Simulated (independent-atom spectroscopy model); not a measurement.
**X-ray fluorescence of Bi₂Pd₃S₂**

Material: Bi₂Pd₃S₂, density 9.017 g/cm³ (from a DFT-relaxed cell). Simulated primary fluorescence of a thick homogeneous sample (Sherman equation, xraylib cascade cross sections); no secondary enhancement or detector response. Only a fixed set of main lines is modelled (Kα, Kβ; from Sc Lℓ, Lη, Lα, Lβ1-4,6,15, Lγ1-3; from Gd Mα and Mβ, which are rough), and Siegbahn partners within 80 eV are merged at their weighted mean. Lines under 1 keV or 0.3 % are left out.

Conditions: 40 keV photons, incidence 60°, take-off 40° from the surface.

```
energy (keV)  assignment  relative intensity  depth (μm)
       2.422    Bi Mα1,2                0.45        0.88
       9.419       Bi Lℓ                0.83         4.8
      10.731      Bi Lα2                 2.2         6.5
      10.839      Bi Lα1                19.5         6.6
      11.712       Bi Lη                0.40         8.0
      12.480      Bi Lβ6                0.40         9.2
      12.691      Bi Lβ4                 2.6         9.5
      12.976   Bi Lβ2,15                 6.3          10
      13.024      Bi Lβ1                18.8          10
      13.211      Bi Lβ3                 3.1          10
      15.248      Bi Lγ1                 3.3         8.5
      15.582      Bi Lγ2                0.64         8.9
      15.709      Bi Lγ3                0.77         9.1
      21.020      Pd Kα2                52.0          12
      21.177      Pd Kα1               100.0          12
      23.809    Pd Kβ1,3                34.3          16
      24.299      Pd Kβ2                 6.0          17
```

The depth is the 1/e sampling depth of each line in this geometry.

No peak is listed for S: its lines are not excited, lie outside the range or fall under the cut.
